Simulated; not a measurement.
**PdSb (SbPd-type): zero-pressure volume and bulk modulus with revPBE + D3(BJ)**

The task here is to estimate one member of a computed series from the others.

The COD entry's cell or inner coordinates are ideal or old and differ from later refinements, so a difference from it is no clean test against experiment.

Program: an electronic-structure code. Level of theory: DFT revPBE + D3(BJ), scalar-relativistic, plane waves, PAW. These are calculated values, not measurements.

1 further run of the same task is left out (it didn't finish). Runs told in other sessions of the task aren't counted.

## The system as given

The structure is hexagonal, space group P6_3/mmc (No. 194). The conventional cell has a = 4.060 Å, b = 4.060 Å, c = 5.611 Å, α = 90.00°, β = 90.00°, γ = 120.00°. Around Sb (site symmetry -6m2) lie 6 Pd at 2.73 Å. Around Pd (site symmetry -3m) lie 6 Sb at 2.73 Å and 2 Pd at 2.81 Å.

Coordinates:

```
Sb Pd
1.0
     4.05952    0.00000    0.00000
    -2.02976    3.51565    0.00000
     0.00000    0.00000    5.61085
Sb Pd
2 2
Direct
  0.33333 0.66667 0.25000
  0.66667 0.33333 0.75000
  0.00000 0.00000 0.00000
  0.00000 0.00000 0.50000
```

At PBE, an earlier run found 6.37 GPa for this cell of 20.019 Å³/atom (6×6×4 mesh), metallic. The cell is compressed at this level.

Set-up of the first run:

File input.yaml:

```yaml
crystal:
  lattice:
    - [4.0595217575, 0.0, 0.0]
    - [-2.0297608787, 3.5156489692, 0.0]
    - [0.0, 0.0, 5.6108479602]
  atoms:
    - { symbol: Sb, position: [0.3333333333, 0.6666666667, 0.25] }
    - { symbol: Sb, position: [0.6666666667, 0.3333333333, 0.75] }
    - { symbol: Pd, position: [0.0, 0.0, 0.0] }
    - { symbol: Pd, position: [0.0, 0.0, 0.5] }
basis:
  ecutwfc: 420
  ecutrho_ratio: 4
kpoints:
  mp_grid: { grid: [6, 6, 4] }
hamiltonian:
  xc: revpbe
  dispersion: d3bj
scf:
  occupations: { method: gaussian, width: 0.05 }
output:
  forces: true
  stress: true
  eigenvalues: true
relax:
  f_tol: 0.02
  max_steps: 40
  cell: { stress_tol: 0.2, fix: [volume] }
```

Run with:

```sh
> dft run input.yaml --threads 4 --pin off --max-ram 8192MiB --backend cpu --events-out ev --progress --plain --runs-dir out
```

Steps of the session up to this table: At the given cell; Stepping to 19.866 Å³/atom; Stepping to 19.833 Å³/atom; Volume × 0.98 of the new zero; Volume × 1.02 of the new zero; Volume × 0.96 of the new zero; Volume × 1.04 of the new zero.

One of the session's tables, all rows but one given; the rest of the session is left out.

It belongs to the step «Energy and pressure against volume». 

| volume (Å³/atom) | energy (meV/atom) | pressure (GPa) |
| --- | --- | --- |
| 19.040 | 13.82 | 5.84 |
| 19.437 | 3.29 | 2.73 |
| 19.833 | 0.00 | 0.00 |
| 20.230 | ? | ? |
| 20.627 | 11.35 | -4.34 |

Q: Estimate the row for volume (Å³/atom) = 20.230 from the others.

Worked estimate for «energy (meV/atom)». A straight line through the neighbours (19.833, 0.00) and (20.627, 11.35) gives 0.00 + (11.35 − 0.00) × (20.230 − 19.833) / (20.627 − 19.833) = 5.68; a parabola fitted to 3 rows on both sides gives 2.68.

**Answer.** energy (meV/atom): 3.06; pressure (GPa): -2.36. In «energy (meV/atom)» the line misses by +2.62 and the parabola by -0.38.

Time and hardware: 8 of the runs behind this (inputs of 4 atoms) needed 2.6 to 3.9 s of wall time each (median 2.7 s), on 4 threads of Arm Neoverse V1. Among them: PBE fixed-volume relaxation, 3.9 s. The hosts were shared, so the times are rough. The program was a development build.
